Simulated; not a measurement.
Crystal: BW2.

```
W B
1.0
    -2.78400    2.78400    2.37200
     2.78400   -2.78400    2.37200
     2.78400    2.78400   -2.37200
W B
4 2
Direct
  0.83080 0.66920 0.50000
  0.33080 0.83080 0.16160
  0.16920 0.33080 0.50000
  0.66920 0.16920 0.83840
  0.75000 0.75000 0.00000
  0.25000 0.25000 0.00000
```

* Program: an electronic-structure code
* Task: relaxation of cell and atoms
* Functional: LDA
* Potentials or basis: built-in PAW
* Cutoff: 420 eV (not typed: the program's choice for these potentials)
* k mesh: 7 × 7 × 7
* Occupations: fermi-dirac, width 0.05 eV
* Spin: no spin polarisation

At the start: volume 12.26 Å³/atom.

Task: Where does the relaxation end?

Result: It ends after 4 steps and the volume is 11.93 Å³/atom (-2.7 %); space group I4/mcm (No. 140, to 0.05 Å).

Step by step:
```tsv
step	energy change (eV)	largest force (eV/Å)	volume (Å³)
1	0.0000	0.1445	73.54
2	-0.0629	0.0037	71.70
3	-0.0633	0.0031	71.57
4	-0.0621	0.0031	71.57
```

Final structure:
```
W B
1.0
    -2.75205    2.75205    2.36244
     2.75205   -2.75205    2.36244
     2.75205    2.75205   -2.36244
W B
4 2
Direct
  0.83018 0.66982 0.50000
  0.33018 0.83018 0.16037
  0.16982 0.33018 0.50000
  0.66982 0.16982 0.83963
  0.75000 0.75000 0.00000
  0.25000 0.25000 0.00000
```

Caveat: the plane-wave basis is chosen anew once the cell has moved, so the energies of steps on either side of that aren't comparable; the PAW data sets come from PBE, with cores solved anew for the run's functional, which leaves a small shift of forces and pressure.

A run of the LDA cell relaxation behind this (6 atoms in its input) took 15 s of wall time on 2 threads of Arm Neoverse V2, with a peak memory of 0.39 GiB. The command was `dft run input.yaml --threads 2 --pin off --max-ram 5632MiB --backend cpu --events-out ev --progress --plain --runs-dir out`. The host was shared, so the time is rough. The program was a development build.
